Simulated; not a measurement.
**K2LiAlH6, one structure, two calculations**

Cell: a computed structure from the Materials Project (it need not be an observed phase), atoms as given.

Space group R-3m:H (No. 166); a = 5.5484, c = 27.0436 Å, γ = 120.00°.

```
site  Wyckoff  site symmetry       x       y       z
  K1       6c             3m  0.0000  0.0000  0.1271
  K3       6c             3m  0.0000  0.0000  0.2865
  Li       6c             3m  0.0000  0.0000  0.4079
 Al7       3a            -3m  0.0000  0.0000  0.0000
 Al8       3b            -3m  0.0000  0.0000  0.5000
  H9      18h             .m  0.8178  0.6356  0.3706
 H15      18h             .m  0.8557  0.7115  0.5393
```

One atom of each set is listed; the run and its k-mesh use a cell of 20 atoms with edges of 9.57, 9.57, 9.57 Å.

First run. Method: Kohn–Sham DFT, PBE, plane waves and PAW, scalar-relativistic, 420 eV cutoff, Γ-centred 6×6×6 k-points, Fermi–Dirac smearing 0.02 eV.

```
site  V_zz (10²¹ V/m²)     η
  K1              0.18  0.00
  K3              0.52  0.00
  Li             0.023  0.00
 Al7            -0.041  0.00
 Al8             -0.70  0.00
  H9              0.65  0.03
 H15              0.52  0.26
```

Second run. The same atoms and settings, except that the functional is r2SCAN and the cutoff is 500 eV.

Question: Given the first result, estimate the second.

Answer: 

```tsv
site	V_zz	η	change of V_zz
K1	0.18	0.00	0.00
K3	0.56	0.00	+0.04
Li	0.023	0.00	0.00
Al7	-0.027	0.00	+0.01
Al8	-0.74	0.00	-0.04
H9	0.65	0.03	0.00
H15	0.52	0.26	0.00
```

The largest change of V_zz is on Al8, from -0.70 to -0.74. In per cent, |V_zz| changes by +7 on K, +6 on Al, -1 to 0 on H (all sites that start above 0.5).

For the second run: With these PAW files V_zz is typically within 2 to 3 % of all-electron values, but misses above 10 % occur on Al.

Time and hardware: of two timed runs behind this (inputs of 20 atoms), the shorter took 31 s of wall time and the longer 73 s, on one thread of AMD EPYC 7R13 (Zen 3). Launch command: `dft run input.yaml --threads 1 --pin off --max-ram 2560MiB --backend cpu --events-out ev --progress --plain --runs-dir out`. The hosts were shared, and the program was a development build.
